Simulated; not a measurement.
# LiAlTe2: where the heat goes in a short trajectory

These are results of an electronic-structure code, DFT PBEsol, scalar-relativistic, plane waves, PAW, not measurements. Cutoff 420 eV, shifted (0.5, 0.5, 0.0 steps) 2×2×1 k-points, Fermi–Dirac smearing of 0.069 eV. The mesh is coarse. No spin polarisation.

16 atoms start on the lattice sites below (V = 481.1 Å³, 1.02 times the source cell's; static pressure -0.21 GPa, largest force component 0.08 eV/Å) with velocities drawn for 800 K; Nosé–Hoover thermostat aiming at the same temperature, fixed cell, 58 steps of 1.5 fs.

```xyz
16
Lattice="3.1969 -3.1969 5.8839 3.1969 -3.1969 -5.8839 6.3938 6.3938 0.0000" Properties=species:S:1:pos:R:3 pbc="T T T"
Li    3.1969   -3.1969    0.0000
Li    3.1969    3.1969    0.0000
Li    3.1969    0.0000    2.9420
Li    6.3938    3.1969   -2.9420
Al    0.0000    0.0000    0.0000
Al    6.3938    0.0000    0.0000
Al    3.1969    0.0000   -2.9420
Al    6.3938    3.1969    2.9420
Te    4.6724   -1.5984   -4.4129
Te    7.8693    1.5984    1.4710
Te    1.5984   -1.4755   -1.4710
Te    7.9922   -1.4755   -1.4710
Te    4.9183   -1.5984    1.4710
Te    8.1152    1.5984   -4.4129
Te    4.7953    1.4755   -1.4710
Te   11.1891    1.4755   -1.4710
```

| t (fs) | T (K) | kinetic energy (meV/atom) | potential energy over the first frame (meV/atom) | P with the kinetic part (GPa) |
| --- | --- | --- | --- | --- |
| 0.0 | 800 | 96.9 | 0.0 | 0.15 |
| 6.0 | 767 | 92.9 | 4.0 | 0.17 |
| 12.0 | 690 | 83.6 | 13.5 | 0.23 |
| 18.0 | 596 | 72.2 | 24.9 | 0.31 |
| 24.0 | 513 | 62.2 | 35.2 | 0.36 |
| 30.0 | 458 | 55.6 | 42.1 | 0.37 |
| 36.0 | 436 | 52.9 | 45.3 | 0.35 |
| 42.0 | 439 | 53.2 | 45.6 | 0.29 |
| 48.0 | 454 | 55.0 | 44.7 | 0.23 |
| 54.0 | 466 | 56.5 | 44.3 | 0.16 |
| 60.0 | 466 | 56.4 | 45.7 | 0.12 |
| 66.0 | 447 | 54.2 | 49.4 | 0.10 |
| 72.0 | 412 | 49.9 | 55.2 | 0.10 |
| 78.0 | 370 | 44.8 | 62.0 | 0.11 |
| 84.0 | 337 | 40.9 | 67.6 | 0.12 |

T counts 3N − 3 degrees of freedom. Means over every step of the second half, not only the rows shown: T = 421 K, kinetic energy 51.0 meV/atom, potential energy 52.6 meV/atom, P = 0.14 GPa.

Problem. Does the potential energy follow equipartition for harmonic vibrations?

Solution. In a harmonic crystal each vibration holds as much potential as kinetic energy on average, here 51.0 meV/atom. The run has 52.6, a ratio of 1.03. That is near one, as for a crystal vibrating about its sites. So short a run gives a rough mean. T is still well under the temperature that the thermostat aims for.

Problem. Split the rise of pressure into the kinetic part and the rest. Can a thermal Grüneisen parameter be estimated?

Solution. The program counts the kinetic part as N k_B T/V = 0.19 GPa. The pressure lies 0.35 GPa over the static one in all, so the forces add 0.16 GPa. For a harmonic mode with ω ∝ V^(−γ) and an amplitude that scales with the cell, the forces add (2γ − 2/3)U/V, which needs no equipartition; when U equals the kinetic energy K, this and the kinetic part 2K/(3V) sum to the Mie–Grüneisen γE_th/V. With U = N × 52.6 meV, γ = 1/3 + V ΔP_forces/(2U) = 0.62, for harmonic vibrations a mean over the modes weighted by their potential energy, for uniform scaling of the cell (in a layered or otherwise anisotropic crystal this differs from γ under hydrostatic pressure). Most solids fall between 1 and 3, and tetrahedral, framework and layered ones often lower; anharmonic motion and pressure swings in a cell of 16 atoms make this value uncertain by tenths or more.

Wall times with 16 atoms in the input: PBEsol single point, 1.8 s; PBEsol dynamics run, 56 s. They ran on 4 threads (processor not recorded). Launch command: `dft run input.yaml --threads 4 --pin off --max-ram 5120MiB --backend cpu --events-out ev --progress --plain --runs-dir out`. Each time covers all that its run computed. The program was a development build.
